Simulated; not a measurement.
## Strain and the gap of Ta2O5 (Cmmm)

Ta2O5 (Cmmm) from a database of computed structures, relaxed with r2SCAN in a PAW code. Space group Cmmm (No. 65), orthorhombic; a = 3.838 Å, b = 13.034 Å, c = 3.858 Å in the conventional setting, 13.78 Å³ an atom. Around Ta lie 6 O at 1.90–2.21 Å; around O lie 2 Ta at 1.93 Å; around O lie 3 Ta at 1.99–2.21 Å; around O lie 2 Ta at 1.90 Å.

The axes x, y and z are those of this cell:
```
Ta O
1.0
     3.83784    0.00000   -0.02990
     0.00000    3.85785    0.00000
    -1.86810    0.00000    6.53166
Ta O
2 5
Direct
  0.64572 0.00000 0.79143
  0.35428 0.00000 0.20857
  0.64949 0.50000 0.79895
  0.35051 0.50000 0.20105
  0.18511 0.00000 0.87021
  0.81489 0.00000 0.12979
  0.50000 0.00000 0.50000
```

Unstrained: With PBE the valence top lies at k = (-1/2, -1/2, 0.495) and the conduction bottom at Y, 2.266 eV higher; the smallest vertical gap, at Γ, is 2.884 eV. A second conduction valley, at Γ, lies only 37 meV higher, so their order isn't settled. The r2SCAN gap is indirect, 2.685 eV (k = (-1/2, -1/2, 0.495) to Y), below the direct gap of 3.321 eV at Γ. A second conduction valley, at Γ, lies only 38 meV higher, so their order isn't settled. The HSE06 gap is indirect, 3.651 eV (k = (-1/2, -1/2, 0.495) to Y), below the direct gap of 4.247 eV at Γ. Meshes: PBE 8×6×8, r2SCAN 8×6×8, HSE06 4×4×4. Strains are changes of length per length. After each strain the atoms were relaxed again with r2SCAN within the symmetry that the strain leaves, so tilts or polar shifts that break it weren't tested; points keep the names that they have in the unstrained zone. Calculated for a static, non-magnetic cell.

Changes of the least gap in eV (an overlap counts as a negative gap):
```json
{"strain": "isotropic -3.0 % on every length", "volume change (%)": "-8.7", "space group": "Cmmm", "PBE": "+0.149", "r2SCAN": "+0.175", "HSE06": "+0.195", "energy rise, r2SCAN (meV/atom)": "90.6"}
{"strain": "isotropic -2.0 % on every length", "volume change (%)": "-5.9", "space group": "Cmmm", "PBE": "+0.116", "r2SCAN": "+0.135", "HSE06": "+0.147", "energy rise, r2SCAN (meV/atom)": "39.2"}
{"strain": "isotropic -1.0 % on every length", "volume change (%)": "-3.0", "space group": "Cmmm", "PBE": "+0.063", "r2SCAN": "+0.073", "HSE06": "+0.079", "energy rise, r2SCAN (meV/atom)": "9.5"}
{"strain": "isotropic +1.0 % on every length", "volume change (%)": "+3.0", "space group": "Cmmm", "PBE": "-0.068", "r2SCAN": "-0.078", "HSE06": "-0.084", "energy rise, r2SCAN (meV/atom)": "8.9"}
{"strain": "isotropic +2.0 % on every length", "volume change (%)": "+6.1", "space group": "Cmmm", "PBE": "-0.137", "r2SCAN": "-0.158", "HSE06": "-0.170", "energy rise, r2SCAN (meV/atom)": "34.6"}
{"strain": "isotropic +3.0 % on every length", "volume change (%)": "+9.3", "space group": "Cmmm", "PBE": "-0.208", "r2SCAN": "-0.239", "HSE06": "-0.258", "energy rise, r2SCAN (meV/atom)": "75.5"}
```

Isotropic -3.0 % on every length. HSE06: the gap goes from 3.651 to 3.846 eV (+0.195 eV); the edges go from (-1/2, -1/2, 0.495) → Y to (1/2, 1/2, 1/2) → Y. Stress change with r2SCAN, compression positive: xx +24.90, yy +28.22, zz +24.09 GPa.

Isotropic -2.0 % on every length. HSE06: the gap goes from 3.651 to 3.798 eV (+0.147 eV); the edges go from (-1/2, -1/2, 0.495) → Y to (1/2, 1/2, 1/2) → Y. Stress change with r2SCAN, compression positive: xx +15.29, yy +18.43, zz +15.01 GPa.

Isotropic -1.0 % on every length. HSE06: the gap goes from 3.651 to 3.730 eV (+0.079 eV); the edges go from (-1/2, -1/2, 0.495) → Y to (1/2, 1/2, 1/2) → Y. Stress change with r2SCAN, compression positive: xx +7.07, yy +8.81, zz +7.02 GPa.

Isotropic +1.0 % on every length. HSE06: the gap goes from 3.651 to 3.567 eV (-0.084 eV); the edges go from (-1/2, -1/2, 0.495) → Y to (1/2, 1/2, 1/2) → Y. Stress change with r2SCAN, compression positive: xx -6.12, yy -7.81, zz -6.13 GPa.

Isotropic +2.0 % on every length. HSE06: the gap goes from 3.651 to 3.481 eV (-0.170 eV); the edges go from (-1/2, -1/2, 0.495) → Y to (1/2, 1/2, 1/2) → Y. Stress change with r2SCAN, compression positive: xx -11.38, yy -14.64, zz -11.49 GPa.

Isotropic +3.0 % on every length. HSE06: the gap goes from 3.651 to 3.393 eV (-0.258 eV); the edges go from (-1/2, -1/2, 0.495) → Y to (1/2, 1/2, 1/2) → Y. Stress change with r2SCAN, compression positive: xx -15.94, yy -20.56, zz -16.11 GPa.

No spin-orbit coupling is included; it can move band edges with weight on the heavy atoms by tenths of an eV.

Where an edge lies off the special points, it is a point of the mesh or the k point where a search put PBE's edge or least direct gap, reused for the other functionals, whose own edges may lie a little apart.

Coordinates of k points refer to the reciprocal vectors of the primitive cell of the runs.

The meshes of the hybrids are coarse, so their gaps aren't converged to the digits shown.

Wall times with 7 atoms in the input: PBE single point (7 runs), 9.1 to 14 s each on 2 threads; r2SCAN single point (7 runs), 22 to 31 s each on 2 threads; HSE06 single point (7 runs), 32 s to 2.5 min each on one NVIDIA H100 GPU, with 2 threads. They ran on 2 threads of AMD EPYC 7R13 (Zen 3), plus one NVIDIA H100 GPU for 7 of the runs. Each time covers all that its run computed. The hosts were shared, so the times are rough. The program was a development build.
